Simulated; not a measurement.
Random displacements in InP₃

All numbers below come from an electronic-structure code, DFT PBEsol, scalar-relativistic, plane waves, PAW. Settings: plane waves to 420 eV, k-mesh 6×6×6 (Γ-centred), Gaussian smearing 0.15 eV. No spin polarisation. Energies are free energies at this smearing, counted from the undisturbed cell; pressure is positive in compression.

The starting cell (relaxed at this level; it needn't be the usual structure):

```
CELL_PARAMETERS angstrom
3.71499 2.14485 3.27938
-3.71499 2.14485 3.27938
0.00000 -4.28970 3.27938
ATOMIC_POSITIONS crystal
In 0.27328 0.27328 0.27328
In 0.72672 0.72672 0.72672
P 0.79471 0.24119 0.79471
P 0.79471 0.79471 0.24119
P 0.24119 0.79471 0.79471
P 0.20529 0.75881 0.20529
P 0.75881 0.20529 0.20529
P 0.20529 0.20529 0.75881
```

After a displacement of all atoms with no net shift, the run gives ΔE = 28.0 meV/atom; stress (xx, yy, zz, yz, xz, xy; compression positive) (0.75, 0.97, -0.10, 0.01, 1.95, 0.44) GPa.

| atom | Fx (eV/Å) | Fy | Fz |
| --- | --- | --- | --- |
| In1 | -0.096 | 0.052 | 0.107 |
| In2 | 0.330 | 0.103 | -0.510 |
| P3 | -1.637 | -0.142 | -0.308 |
| P4 | 0.418 | -0.351 | 0.864 |
| P5 | -0.067 | 0.369 | -0.069 |
| P6 | -0.224 | -0.720 | -0.251 |
| P7 | 0.203 | 0.218 | -0.424 |
| P8 | 1.074 | 0.471 | 0.590 |

Question: Which displacements (Å, in the unstrained cell) and strain were applied?

Answer:
```
atom ux uy uz
 In1  -0.02   0.01  -0.01
 In2   0.00   0.01   0.03
  P3   0.11  -0.07   0.03
  P4  -0.05   0.03  -0.07
  P5   0.03   0.02  -0.01
  P6  -0.01   0.08   0.00
  P7  -0.02  -0.07   0.06
  P8  -0.04  -0.01  -0.03
```
The cell is not strained.

Cost: 1 run of about 0.87 core-minutes, on Arm Neoverse V2 (shared hosts).